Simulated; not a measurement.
# AlGaP2, before and after

The cell of AlGaP2 is invented: random cell by space group and Wyckoff sites (P4/mmm, No. 123). Lengths were set from tabulated atomic sizes, so they are only a guess.

start.cif

```cif
data_structure
_symmetry_space_group_name_H-M 'P4/mmm'
_symmetry_Int_Tables_number 123
_cell_length_a 3.8424
_cell_length_b 3.8424
_cell_length_c 4.7952
_cell_angle_alpha 90.000
_cell_angle_beta 90.000
_cell_angle_gamma 90.000
_cell_volume 70.80
loop_
_atom_site_label
_atom_site_type_symbol
_atom_site_symmetry_multiplicity
_atom_site_Wyckoff_symbol
_atom_site_fract_x
_atom_site_fract_y
_atom_site_fract_z
_atom_site_occupancy
Al1 Al 1 d 0.50000 0.50000 0.50000 1
Ga1 Ga 1 b 0.00000 0.00000 0.50000 1
P1 P 1 c 0.50000 0.50000 0.00000 1
P2 P 1 a 0.00000 0.00000 0.00000 1
```

Level of theory: DFT PBE, scalar-relativistic, plane waves, PAW. Cutoff 420 eV, Gaussian smearing, Γ-centred meshes. Cell and atoms relax first on a coarse mesh and then on a finer one. In between, the cell is made exact in the group found at 0.06 Å. In metals the finer mesh still leaves noise of several meV/atom or more. The steps can't lower the symmetry of their start. No spin polarisation.

end.cif

```cif
data_structure
_symmetry_space_group_name_H-M 'P4/mmm'
_symmetry_Int_Tables_number 123
_cell_length_a 3.6518
_cell_length_b 3.6518
_cell_length_c 5.1194
_cell_angle_alpha 90.000
_cell_angle_beta 90.000
_cell_angle_gamma 90.000
_cell_volume 68.27
loop_
_atom_site_label
_atom_site_type_symbol
_atom_site_symmetry_multiplicity
_atom_site_Wyckoff_symbol
_atom_site_fract_x
_atom_site_fract_y
_atom_site_fract_z
_atom_site_occupancy
Al1 Al 1 d 0.50000 0.50000 0.50000 1
Ga1 Ga 1 b 0.00000 0.00000 0.50000 1
P1 P 1 c 0.50000 0.50000 0.00000 1
P2 P 1 a 0.00000 0.00000 0.00000 1
```

The symmetry stays P4/mmm (No. 123). The volume per atom shrinks by 3.6 %, from 17.7 to 17.1 Å³. The shortest distance goes from 2.40 Å (Al–P and Ga–P) to 2.56 Å (Al–P and Ga–P). The ratio c/a of the conventional cell changes by a factor of 1.12.

- Volume per atom: 17.07 Å³
- Density: 3.86 g/cm³
- Formation energy: +0.15 eV/atom
- Gap on the 12×12×10 mesh of the 4-atom cell: 0 eV (a metal)

Energies over the elements count from the elements' standard structures at the same level, with no fitted energy shifts. The references include black phosphorus. It can't be a ground state, since the elements alone are lower.

The last run used Gaussian smearing of 0.10 eV. The reference form of P is held partly by dispersion forces, which this level lacks. A structure relaxed within its symmetry needn't be a true minimum. In all, the 4 runs took 76 s on 1 thread of Intel(R) Xeon(R) Platinum 8488C (Sapphire Rapids), with other jobs on the host. Another cell of AlGaP2 relaxed alike, in P-4m2 (a Materials Project cell), lies 0.68 eV/atom lower, so this cell isn't the stable form at this level.
